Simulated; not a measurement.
## Polymorphs of BiTe

All numbers below come from an electronic-structure code, DFT PBE, scalar-relativistic, plane waves, PAW. Settings: cutoff 420 eV, Γ-centred meshes no coarser than 0.19 Å⁻¹ for metals and 0.3 Å⁻¹ for insulators (2π included), Gaussian smearing.

All energies are static (0 K, no zero-point motion). Only the structures computed here compete, so a lower one can exist. For metals, differences of a few meV/atom aren't resolved. No dispersion correction is applied, so the spacing between layers, chains or molecules is poorly fixed, and with it the volume and density (BiTe P-3m1). Spin–orbit coupling is left out. No run is spin-polarised.

```
#                started from         space group  atoms  V (Å³/atom)  ΔE (meV/atom)  gap on mesh (eV)
1               database cell     P-3m1 (No. 164)     12         36.3              0              0.00
2               database cell      R-3m (No. 166)      2         33.7            126              0.00
3               database cell     Fm-3m (No. 225)      2         34.4            128              0.00
4        nickel arsenide type  P6_3/mmc (No. 194)      4         35.5            179              0.00
5  hexagonal BN type, changed  P6_3/mmc (No. 194)      4         42.3            291              0.00
6            zinc blende type     F-43m (No. 216)      2         47.2            372              0.00
```

The lowest structure: Space group P-3m1 (No. 164), trigonal, a = 4.481 Å, c = 25.073 Å. Bi on Wyckoff site c (2 atoms of the primitive cell) has 3 Te at 3.09 Å and 3 Te at 3.30 Å; Bi on Wyckoff site d (2 atoms of the primitive cell) is coordinated by 6 Te at 3.11–3.28 Å; Bi on Wyckoff site d (2 atoms of the primitive cell) is coordinated by 3 Bi at 3.08 Å and 3 Te at 3.71 Å; Te on Wyckoff site d (2 atoms of the primitive cell) has 3 Bi at 3.09 Å; around Te on Wyckoff site d (2 atoms of the primitive cell) lie 6 Bi at 3.28–3.30 Å. Its energy against the elements is -0.20 eV/atom. Energies over the elements count from the lowest elemental structures computed at the same level, with no empirical corrections.

Space group P-3m1 (No. 164). a = 4.481 Å, b = 4.481 Å, c = 25.073 Å, α = 90.00°, β = 90.00°, γ = 120.00°
```csv
atom,site,symmetry,x,y,z
Bi,2c,3m.,0.0000,0.0000,0.1297
Bi,2d,3m.,0.3333,0.6667,0.2919
Bi,2d,3m.,0.6667,0.3333,0.4667
Te,2d,3m.,0.3333,0.6667,0.0620
Te,2d,3m.,0.6667,0.3333,0.2113
Te,2c,3m.,0.0000,0.0000,0.3606
```

The second: Space group R-3m (No. 166), trigonal, a = 4.850 Å, c = 9.919 Å. Bi has 6 Te at 3.25 Å; Te has 6 Bi at 3.25 Å.

Timing: 15 of the runs behind this (inputs of 2 to 12 atoms) needed 4.2 s to 2.8 min of wall time each (median 47 s), on 1 to 4 threads of various AMD EPYC, Arm Neoverse and Intel Xeon processors (where recorded). Launch command of the longest: `dft run input.yaml --threads 1 --pin off --max-ram 2560MiB --backend cpu --events-out ev --progress --plain --runs-dir out`. Some hosts were shared, and the program was a development build.
